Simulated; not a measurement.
W₂B

**The experiment.** The Crystallography Open Database holds a cell as deposited of tetragonal W2B (space group I4/mcm), temperature not stated (1972, doi:10.1016/0022-5088(72)90028-8): a, c = 5.568, 4.744 Å, 12.26 Å³/atom.

Method: PBE, scalar-relativistic; no spin polarisation; PAW, 420 eV, 8×8×8 k-mesh, Gaussian smearing of 0.05 eV; PAW files: the program's generated set soft_2.

```
CELL_PARAMETERS angstrom
-2.79127 2.79127 2.39373
2.79127 -2.79127 2.39373
2.79127 2.79127 -2.39373
ATOMIC_POSITIONS crystal
B 0.25000 0.25000 0.00000
B 0.75000 0.75000 0.00000
W 0.67055 0.17055 0.84111
W 0.17055 0.32945 0.50000
W 0.32945 0.82945 0.15889
W 0.82945 0.67055 0.50000
```

The chain of runs began from a cell as deposited in COD, expanded in volume.

The geometry was relaxed with PBE and stays fixed; the gap of the first row includes a band path, the others are on their meshes. A negative pressure means that the level wants a smaller cell.

| level | k-mesh | gap (eV) | P (GPa) | rough cost (core-min) |
| --- | --- | --- | --- | --- |
| PBE | 8×8×8 | metal | 0.0 | – |
| PBE with spin–orbit coupling | 8×8×8 | metal | 0.0 | 1.8 |
| r²SCAN | 8×8×8, 500 eV | metal | -4.6 | 0.5 |
| LDA | 8×8×8 | metal | -13.6 | 0.19 |

(1) What do the gap and the pressure become under PBEsol (8×8×8)?

Answer:

(1) Gap zero (metallic), pressure -7.9 GPa; cost about 12 core-seconds.

**Why the levels differ.**

To first order a pressure P at this geometry moves the equilibrium volume by ΔV/V ≈ P/B0, with B0 = 328 GPa from PBE's equation of state: r²SCAN −4.57/327.9 = −1.4 %, about 12.3 Å³/atom; PBEsol −7.94/327.9 = −2.4 %, about 12.1 Å³/atom; LDA −13.62/327.9 = −4.2 %, about 11.9 Å³/atom (from 12.43). These are estimates, not relaxations.

The database's cell has 12.26 Å³/atom; among these estimates r²SCAN comes closest.

The pressures rise from LDA over PBEsol to PBE. The gradient terms favour an uneven density and so weaken the binding; PBEsol's are smaller than PBE's, and LDA has none.

**Comparison.** The computed cell (5.583, 4.787 Å, 12.43 Å³/atom) differs from the database's by +1.4 % in volume, about +0.5 % in length. PBE usually overestimates volumes by a few per cent.

Pressures are a third of the stress tensor's trace; costs are rough, on shared cores (Arm Neoverse V2).

W₂B is metallic at every level, as expected for a boride this rich in metal: broad, partly filled W 5d bands should dominate at the Fermi level, with B 2p states mixed into the bonding region lower down. Neighbouring borons along c are 2.39373 Å apart, far beyond a normal B–B single bond, so the cohesion must come mainly from W–W and W–B bonding. The bulk modulus of 328 GPa fits this picture, since a d band near half filling has mostly its bonding states occupied.

Spin–orbit coupling leaves the pressure at 0.0 GPa although tungsten is heavy. Probably the splitting largely averages out over the wide occupied 5d band, which doesn't exclude changes in individual bands near the Fermi level.

PBE's excess length over the deposited cell is uneven, larger along c (4.787 against 4.744 Å) than along a (5.583 against 5.568 Å). Whether the other functionals would correct this anisotropy can't be read from the pressures, which bear only on the volume.
